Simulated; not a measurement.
A crystal relaxed with r2SCAN+rVV10 in a plane-wave code has space group Aea2 (No. 41) and a = 8.795 Å, b = 8.452 Å, c = 5.930 Å.

```tsv
atom	site	x	y	z
I	4a	0.0000	0.0000	0.3672
Xx	8b	0.1043	0.8175	0.2765
Xx	8b	0.6005	0.0800	0.1223
Xx	8b	0.6676	0.8736	0.8557
Xx	4a	0.0000	0.0000	0.0519
```

With r2SCAN the valence top lies at k = (0.479, -0.104, -0.354) and the conduction bottom at Γ, 2.69 eV higher; the smallest vertical gap, at Γ, is 2.77 eV. The HSE06 gap is indirect, 4.24 eV (k = (0.479, -0.104, -0.354) to Γ), below the direct gap of 4.33 eV at Γ. Meshes: r2SCAN 4×6×6, HSE06 2×4×4. r2SCAN's ε∞ is 2.1 along all three axes, to this precision.

Question: Which element is Xx?
A. F
B. H
C. Br
D. Cl

Answer: A. Xx is F: a 16-atom cell of IF7 (Aea2) from a materials database. I is surrounded by 7 F at 1.82–1.88 Å; F is surrounded by 1 I at 1.87 Å; F is surrounded by 1 I at 1.88 Å; F is surrounded by 1 I at 1.82 Å.

The values are computed, spin-unpolarised, and not measurements.

No spin-orbit coupling is included; it can move band edges with weight on the heavy atoms by tenths of an eV.

Where an edge lies off the special points, it is a point of the mesh or the k point where a search put PBE's edge or least direct gap, reused for the other functionals, whose own edges may lie a little apart.

Coordinates of k points refer to the reciprocal vectors of the primitive cell of the runs.

The meshes of the hybrids are coarse, so their gaps aren't converged to the digits shown.

For a response run the program warns that the ground state's bands aren't all converged, so ε∞ carries an extra error.

Cost: 7 timed runs behind this (inputs of 16 atoms) took 10 s to 2.4 min of wall time each (median 87 s), on one NVIDIA H100 GPU, with one thread of AMD EPYC 7R13 (Zen 3). Among them: r2SCAN single point, 10 s; r2SCAN+rVV10 relaxation, 71 s; PBE band structure, 78 s; HSE06 single point, 2.4 min. This isn't a like-for-like benchmark. The hosts were shared with other jobs. The program was a development build.
